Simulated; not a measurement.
**BrCl under changes of volume**

One of the cells (39.592 Å³/atom); the others are scaled copies at fixed shape and fractional positions:

```
Br Cl
1.0
     4.02554   -2.51507    0.00000
     4.02554    2.51507    0.00000
     0.00000    0.00000    7.82112
Br Cl
2 2
Direct
  0.99386 0.00614 0.12652
  0.00614 0.99386 0.62652
  0.28251 0.71749 0.87348
  0.71749 0.28251 0.37348
```

The cell comes from a database or a generator and needn't be the stable form of this composition.

```yaml
Program: an electronic-structure code
Functional: PBE
Potentials_or_basis: built-in PAW
Cutoff: "420 eV (not typed: the program's choice for these potentials)"
k_mesh: 6 × 6 × 4
Occupations: fermi-dirac, width 0.05 eV
Spin: no spin polarisation
```

| volume (Å³/atom) | energy over the lowest point (meV/atom) | pressure (GPa) | gap on the mesh (eV) | largest force (eV/Å) |
| --- | --- | --- | --- | --- |
| 37.217 | 10.61 | 1.6 | 1.98 | 0.466 |
| 38.009 | 4.38 | 1.0 | 1.92 | 0.281 |
| 38.801 | 0.94 | 0.4 | 1.86 | 0.113 |
| 39.592 | 0.00 | 0.0 | 1.80 | 0.056 |
| 40.384 | ? | ? | ? | ? |
| 41.176 | 4.57 | -0.9 | 1.69 | 0.327 |
| 41.968 | 9.64 | -1.2 | 1.63 | 0.448 |

What does the run at 40.384 Å³/atom give?

Energy over the lowest point 1.29 meV/atom; pressure -0.5 GPa; gap on the mesh 1.75 eV; largest force 0.195 eV/Å.

Worked out: A Birch-Murnaghan fit of order 3 (a polynomial in V^(-2/3)) to the other rows has its minimum at 39.52 Å³/atom with B0 = V·E''(V) = 23 GPa and B' = 4.6 at fixed shape and positions, which overstates the stiffness. It gives 1.29 meV/atom at 40.384 Å³/atom, against the run's 1.29, and -dE/dV = -0.5 GPa, against -0.5. A straight line through the other rows of the gap, of slope -2.9 eV per unit of ln V, gives 1.74 eV, against the run's 1.75.

Energies are extrapolated to zero smearing.

A mesh can miss the band edges. Spin-orbit coupling on Br is left out.

Time and hardware: 7 timed runs behind this (PBE single point; inputs of 4 atoms) took 3.1 to 5.1 s of wall time each (median 4.9 s), on 2 threads of Arm Neoverse V2. Launch command: `dft run input.yaml --threads 2 --pin off --max-ram 5120MiB --backend cpu --events-out ev --progress --plain --runs-dir out`. The hosts were shared, so the times are rough. The program was a development build.
